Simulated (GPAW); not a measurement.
The system is SiO2.

```
Si O
1.0
     4.23317    0.00000    0.00000
     0.00000    4.23317    0.00000
     0.00000    0.00000    2.69349
Si O
2 4
Cartesian
  0.0000 0.0000 0.0000
  2.1166 2.1166 1.3467
  3.4155 0.8177 1.3467
  1.2989 1.2989 0.0000
  0.8177 3.4155 1.3467
  2.9343 2.9343 0.0000
```

The cell comes from a database or a generator and needn't be the stable form of this composition.

```yaml
Program: GPAW 26.7.0
Task: relaxation of cell and atoms
Functional: PBEsol
Dispersion: D4
Potentials_or_basis: PAW data sets generated in the run's folder for this functional
Cutoff: 800 eV
Basis: pw
k_mesh: 5 × 5 × 7
Occupations: fermi-dirac, width 0.05 eV
Spin: no spin polarisation
```

At the start: pressure -5.5 GPa; volume 8.04 Å³/atom.

Problem. Where does the relaxation end?

Solution. Over 8 steps the energy falls by 3.0 meV/atom and the volume is 7.88 Å³/atom (-2.1 %); space group P4_2/mnm (No. 136, to 0.05 Å).

The path:
| step | energy change (eV) | largest force (eV/Å) | pressure (GPa) | volume (Å³) |
| --- | --- | --- | --- | --- |
| 1 | 0.0000 | 0.0572 | -5.51 | 48.27 |
| 2 | -0.0032 | 0.0463 | -5.00 | 48.17 |
| 3 | -0.0162 | 0.0360 | 0.08 | 47.29 |
| 4 | -0.0165 | 0.0175 | 0.03 | 47.31 |
| 5 | -0.0170 | 0.0422 | 0.13 | 47.30 |
| 6 | -0.0172 | 0.0527 | 0.18 | 47.29 |
| 7 | -0.0176 | 0.0409 | 0.18 | 47.26 |
| 8 | -0.0178 | 0.0156 | 0.08 | 47.26 |

Final structure:
```
Si O
1.0
     4.19314    0.00000    0.00000
     0.00000    4.19314    0.00000
     0.00000    0.00000    2.68784
Si O
2 4
Cartesian
  0.0000 0.0000 0.0000
  2.0966 2.0966 1.3439
  3.3782 0.8149 1.3439
  1.2816 1.2816 0.0000
  0.8149 3.3782 1.3439
  2.9115 2.9115 0.0000
```

Caveat: the real-space grid changes only in steps as the cell moves.

Timing: the PBEsol+D4 cell relaxation behind this (6 atoms in its input) took 11 min of wall time on one thread of Intel Xeon at 2.5 GHz (Skylake/Cascade Lake). The host was shared with other jobs.
